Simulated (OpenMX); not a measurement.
# HfN (Fm-3m) in OpenMX: reference runs

How does HfN come out in PBE? The cell is run as given and disturbed.

Everything below comes from runs of OpenMX 3.8.5. Logs are shortened: lines on timing, memory, paths and dates and some standing lists are left out, and cuts for length are marked.

**1. The structure**

Symmetry: Fm-3m, No. 225, cubic system. The conventional cell has a = 4.512 Å, b = 4.512 Å, c = 4.512 Å, α = 90.00°, β = 90.00°, γ = 90.00°. Hf (site symmetry m-3m) is surrounded by 6 N at 2.26 Å. N (site symmetry m-3m) is surrounded by 6 Hf at 2.26 Å.

**2. Single point, PBE**

File HfN.dat:

```
System.CurrrentDirectory             ./
System.Name                          HfN
DATA.PATH                            ./DFT_DATA13
level.of.stdout                      1
level.of.fileout                     0
Species.Number                       2
<Definition.of.Atomic.Species
  Hf  Hf7.0-s3p2d2f1         Hf_PBE13
  N   N6.0-s2p2d1            N_PBE13
Definition.of.Atomic.Species>

Atoms.Number                         2
Atoms.SpeciesAndCoordinates.Unit     FRAC
<Atoms.SpeciesAndCoordinates
    1  Hf    0.0000000000    0.0000000000    0.0000000000   6.000  6.000
    2  N     0.5000000000    0.5000000000    0.5000000000   2.500  2.500
Atoms.SpeciesAndCoordinates>

Atoms.UnitVectors.Unit               Ang
<Atoms.UnitVectors
     0.0000000000    2.2560000000    2.2560000000
     2.2560000000    0.0000000000    2.2560000000
     2.2560000000    2.2560000000    0.0000000000
Atoms.UnitVectors>

scf.XcType                           GGA-PBE
scf.SpinPolarization                 off
scf.ElectronicTemperature            580.226
scf.energycutoff                     400.0
scf.maxIter                          100
scf.EigenvalueSolver                 band
scf.Kgrid                            11 11 11
scf.Mixing.Type                      rmm-diisk
scf.Init.Mixing.Weight               0.05
scf.Min.Mixing.Weight                0.001
scf.Max.Mixing.Weight                0.3
scf.Mixing.History                   25
scf.Mixing.StartPulay                8
scf.criterion                        1.0e-8
scf.stress.tensor                    on
MD.Type                              nomd
```

Potentials or basis: OpenMX 2013 PBE set, Hf7.0-s3p2d2f1, N6.0-s2p2d1, grid cutoff 400 Ry.

On the command line:

```bash
openmx HfN.dat -nt 1 > HfN.std
```

HfN.out:

```text
Required cutoff energy (Ryd) for 3D-grids = 400.0000
      Used cutoff energy (Ryd) for 3D-grids = 417.0471, 417.0471, 417.0471
  Num. of grids of a-, b-, and c-axes = 32, 32, 32

  Num.Grid1.    32
  Num.Grid2.    32
  Num.Grid3.    32

  Cell_Volume =    154.968628302677 (Bohr^3)
  GridVol     =      0.004729267221 (Bohr^3)
  Cell vectors (bohr) of the grid cell (gtv)
    gtv_a =  0.000000000000,  0.133225682195,  0.133225682195
    gtv_b =  0.133225682195,  0.000000000000,  0.133225682195
    gtv_c =  0.133225682195,  0.133225682195,  0.000000000000
    |gtv_a| =  0.188409566616
    |gtv_b| =  0.188409566616
    |gtv_c| =  0.188409566616

***********************************************************

***********************************************************
                  SCF history at MD= 1
***********************************************************

   SCF=   1  NormRD=  1.000000000000  Uele= -17.128884599674
   SCF=   2  NormRD=  1.785320059336  Uele= -17.101742439869
   SCF=   3  NormRD=  1.719103312346  Uele= -17.096835760766
   SCF=   4  NormRD=  0.856454156022  Uele= -17.039491234915
   SCF=   5  NormRD=  0.383122951553  Uele= -17.018047548354
   SCF=   6  NormRD=  0.269282044812  Uele= -17.021512776470
   SCF=   7  NormRD=  0.192789922886  Uele= -17.031253881714
   SCF=   8  NormRD=  0.133242390225  Uele= -17.037498930166
   SCF=   9  NormRD=  0.005367473393  Uele= -17.045871631758
   SCF=  10  NormRD=  0.004515067389  Uele= -17.042860146806
   SCF=  11  NormRD=  0.000192074035  Uele= -17.043050142911
   SCF=  12  NormRD=  0.000021420315  Uele= -17.043107010845
   SCF=  13  NormRD=  0.000000704628  Uele= -17.043095754464
   SCF=  14  NormRD=  0.000000069174  Uele= -17.043095943883
   SCF=  15  NormRD=  0.000000006077  Uele= -17.043095962440
   SCF=  16  NormRD=  0.000000001038  Uele= -17.043095965088

***********************************************************
        Total energy (Hartree) at MD = 1
***********************************************************

  Uele.        -17.043095965088

  Ukin.         22.437616322532
  UH0.       -1107.704181525887
  UH1.           0.027291857860
  Una.         -25.404714312068
  Unl.          -1.695643070898
  Uxc0.         -7.320750890326
  Uxc1.         -7.320750890326
  Ucore.      1062.919408257898
  Uhub.          0.000000000000
  Ucs.           0.000000000000
[... 113 lines left out ...]
                    Up spin      Down spin     Sum           Diff
      1   Hf      5.674254789  5.674254789  11.348509578   0.000000000
      2    N      2.825745211  2.825745211   5.651490422   0.000000000

 Sum of MulP: up   =     8.50000 down          =     8.50000
              total=    17.00000 ideal(neutral)=    17.00000

  Decomposed Mulliken populations

    1   Hf          Up spin      Down spin     Sum           Diff
            multiple
  s           0    1.001266508  1.001266508   2.002533016   0.000000000
   sum over m      1.001266508  1.001266508   2.002533016   0.000000000
  s           1    0.166442433  0.166442433   0.332884866   0.000000000
   sum over m      0.166442433  0.166442433   0.332884866   0.000000000
  s           2    0.020030930  0.020030930   0.040061859   0.000000000
   sum over m      0.020030930  0.020030930   0.040061859   0.000000000
   sum over m+mul  1.187739871  1.187739871   2.375479742   0.000000000
  px          0    0.998704375  0.998704375   1.997408749   0.000000000
  py          0    0.998704368  0.998704368   1.997408737   0.000000000
  pz          0    0.998704377  0.998704377   1.997408755   0.000000000
   sum over m      2.996113120  2.996113120   5.992226241   0.000000000
  px          1    0.062222007  0.062222007   0.124444015   0.000000000
  py          1    0.062221760  0.062221760   0.124443521   0.000000000
  pz          1    0.062221721  0.062221721   0.124443443   0.000000000
   sum over m      0.186665489  0.186665489   0.373330978   0.000000000
   sum over m+mul  3.182778610  3.182778610   6.365557219   0.000000000
  d3z^2-r^2   0    0.209546708  0.209546708   0.419093415   0.000000000
  dx^2-y^2    0    0.209546818  0.209546818   0.419093635   0.000000000
  dxy         0    0.237605615  0.237605615   0.475211230   0.000000000
  dxz         0    0.237605891  0.237605891   0.475211783   0.000000000
  dyz         0    0.237607065  0.237607065   0.475214130   0.000000000
   sum over m      1.131912097  1.131912097   2.263824194   0.000000000
  d3z^2-r^2   1    0.003827798  0.003827798   0.007655596   0.000000000
  dx^2-y^2    1    0.003827783  0.003827783   0.007655567   0.000000000
  dxy         1   -0.007858882 -0.007858882  -0.015717763   0.000000000
  dxz         1   -0.007858890 -0.007858890  -0.015717779   0.000000000
  dyz         1   -0.007858877 -0.007858877  -0.015717753   0.000000000
   sum over m     -0.015921067 -0.015921067  -0.031842133   0.000000000
   sum over m+mul  1.115991030  1.115991030   2.231982061   0.000000000
  f5z^2-3r^2  0    0.036566028  0.036566028   0.073132055   0.000000000
  f5xz^2-xr^2 0    0.025297122  0.025297122   0.050594245   0.000000000
  f5yz^2-yr^2 0    0.025297252  0.025297252   0.050594505   0.000000000
  fzx^2-zy^2  0    0.018535949  0.018535949   0.037071898   0.000000000
  fxyz        0    0.022439607  0.022439607   0.044879213   0.000000000
  fx^3-3*xy^2 0    0.029804657  0.029804657   0.059609315   0.000000000
  f3yx^2-y^3  0    0.029804663  0.029804663   0.059609326   0.000000000
   sum over m      0.187745278  0.187745278   0.375490556   0.000000000
   sum over m+mul  0.187745278  0.187745278   0.375490556   0.000000000

    2    N          Up spin      Down spin     Sum           Diff
            multiple
  s           0    0.826073194  0.826073194   1.652146388   0.000000000
   sum over m      0.826073194  0.826073194   1.652146388   0.000000000
  s           1    0.003972258  0.003972258   0.007944517   0.000000000
   sum over m      0.003972258  0.003972258   0.007944517   0.000000000
   sum over m+mul  0.830045452  0.830045452   1.660090904   0.000000000
  px          0    0.658483882  0.658483882   1.316967764   0.000000000
  py          0    0.658483998  0.658483998   1.316967995   0.000000000
  pz          0    0.658484022  0.658484022   1.316968043   0.000000000
   sum over m      1.975451901  1.975451901   3.950903803   0.000000000
  px          1   -0.002617034 -0.002617034  -0.005234069   0.000000000
  py          1   -0.002617043 -0.002617043  -0.005234086   0.000000000
  pz          1   -0.002617045 -0.002617045  -0.005234091   0.000000000
   sum over m     -0.007851123 -0.007851123  -0.015702246   0.000000000
   sum over m+mul  1.967600778  1.967600778   3.935201557   0.000000000
  d3z^2-r^2   0    0.003083832  0.003083832   0.006167665   0.000000000
  dx^2-y^2    0    0.003083834  0.003083834   0.006167668   0.000000000
  dxy         0    0.007310409  0.007310409   0.014620819   0.000000000
  dxz         0    0.007310425  0.007310425   0.014620850   0.000000000
  dyz         0    0.007310480  0.007310480   0.014620959   0.000000000
   sum over m      0.028098981  0.028098981   0.056197961   0.000000000
   sum over m+mul  0.028098981  0.028098981   0.056197961   0.000000000

***********************************************************
       xyz-coordinates (Ang) and forces (Hartree/Bohr)
***********************************************************

<coordinates.forces
  2
    1    Hf     0.00000   0.00000   0.00000   0.000000000291 -0.000000000000  0.000000000000
    2     N     2.25600   2.25600   2.25600  -0.000000000290  0.000000000000 -0.000000000000
coordinates.forces>

***********************************************************
       Fractional coordinates of the final structure
***********************************************************

     1     Hf     0.00000000000000   0.00000000000000   0.00000000000000
     2      N     0.50000000000000   0.50000000000000   0.50000000000000
```

HfN.std:

```text
*******************************************************
 Welcome to OpenMX   Ver. 3.8.5
 Copyright (C), 2002-2014, T. Ozaki
 OpenMX comes with ABSOLUTELY NO WARRANTY.
 This is free software, and you are welcome to
 redistribute it under the constitution of the GNU-GPL.
*******************************************************
[... 216 lines left out ...]
  Uzs   =       0.000000000000
  Uzo   =       0.000000000000
  Uef   =       0.000000000000
  UvdW  =       0.000000000000
  Utot  =     -64.061724251213

*******************************************************
             MD or geometry opt. at MD = 1
*******************************************************

outputting data on grids to files...

The calculation was normally finished.
```

Run time: 2.2 min. Hardware: 1 thread of Arm Neoverse V2, shared host; peak memory 0.74 GiB.

What came out:

| Quantity | Value |
| --- | --- |
| Free energy | -1743.2147 eV |
| Pressure | 5.1 GPa |
| Band gap on the k mesh | none (metal or under the smearing width) |
| Mulliken charges | Hf +0.65; N -0.65 e |

Caveat: Mulliken charges move with the basis; the basis of atomic orbitals isn't converged, which shifts pressures, moduli and gaps. Spin-orbit coupling is left out, which matters for the levels of Hf.

(Continued in part 2 of 2.)
